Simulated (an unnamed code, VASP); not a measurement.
# One calculation of AgI, two programs

Contents of INCAR:

```
PREC = Accurate
ENCUT = 520
EDIFF = 1E-7
ISMEAR = -1
SIGMA = 0.05
LREAL = F
LASPH = T
NELM = 100
ALGO = Normal
ISIF = 2
LWAVE = F
LCHARG = F
GGA = PE
NBANDS = 26
```

The input KPOINTS:

```
regular mesh
0
Gamma
  6 6 4
```

Contents of POSCAR:

```
AgI
1.0
    4.3801093070      0.0000000000      0.0000000000
    0.0000000000      4.3801093070      0.0000000000
    0.0000000000      0.0000000000      6.5097426044
I Ag
2 2
Direct
    0.5000000000      0.0000000000      0.2791832400
    0.0000000000      0.5000000000      0.7208167600
    0.5000000000      0.5000000000      0.0000000000
    0.0000000000      0.0000000000      0.0000000000
```

File input.yaml:

```yaml
crystal:
  lattice:
    - [4.380109307, 0.0, 0.0]
    - [0.0, 4.380109307, 0.0]
    - [0.0, 0.0, 6.5097426044]
  atoms:
    - { symbol: I, position: [0.5, 0.0, 0.27918324] }
    - { symbol: I, position: [0.0, 0.5, 0.72081676] }
    - { symbol: Ag, position: [0.5, 0.5, 0.0] }
    - { symbol: Ag, position: [0.0, 0.0, 0.0] }
hamiltonian:
  xc: pbe
  pseudopotentials: { kind: paw }
kpoints:
  mp_grid: { grid: [6, 6, 4] }
scf:
  occupations: { method: fermi_dirac, width: 0.05 }
output:
  forces: true
  stress: true
  eigenvalues: true
  write_density: true
  write_potential: true
  elf: true
  volumetric_format: npy
```

Change from the starting cell: volume scaled by 0.94.

Alike in both runs: task single point; functional PBE; k mesh 6 × 6 × 4; occupations fermi-dirac, width 0.05 eV; no spin polarisation.

```csv
,VASP,unnamed code
version,VASP 6.6.1,unnamed code
potentials or method,"VASP PAW PBE potentials, release 64 (I, Ag)",unnamed-code PAW
plane-wave cutoff (eV),520,420
valence electrons in the cell,36,72
```

|  | VASP | unnamed code | unnamed code less VASP |
| --- | --- | --- | --- |
| gap on the k mesh at the Fermi level (eV) | 1.46 | 1.46 | +0.005 |
| least direct gap on the mesh (eV) | 1.46 | 1.46 | +0.005 |
| pressure (GPa) | 3.1 | 3.1 | +0.06 |
| largest component of the traceless stress (GPa) | 0.13 | 0.14 | +0.012 |
| rms of the force components (eV/Å) | 0.201 | 0.206 | +0.0048 |

Atom by atom the forces differ by 0.005 eV/Å (rms over components). With one functional, cell and mesh, what is left measures potentials, basis and numerics. The two sets of potentials don't hold the same shells in valence.

Caveats: spin-orbit coupling is left out, which moves the levels of the heavy elements; this functional lacks dispersion, which binds the layers, so the pressure and a relaxed spacing across them are unreliable.

Time and hardware:

|  | VASP | unnamed code |
| --- | --- | --- |
| wall time | not given | 6.1 s |
| run on | 1 core | 2 threads |
| processor | Intel Xeon Platinum 8488C (Sapphire Rapids) | Intel Xeon at 2.7 GHz |
| launch command | `mpirun -np 1 vasp_std > vasp.out` | `dft run input.yaml --threads 2 --pin off --max-ram 5120MiB --backend cpu --events-out ev --progress --plain --runs-dir out` |

Each time is that of a single run on a host shared with other jobs, which can slow it. A time includes anything else that the run computed. The unnamed code was a development build.
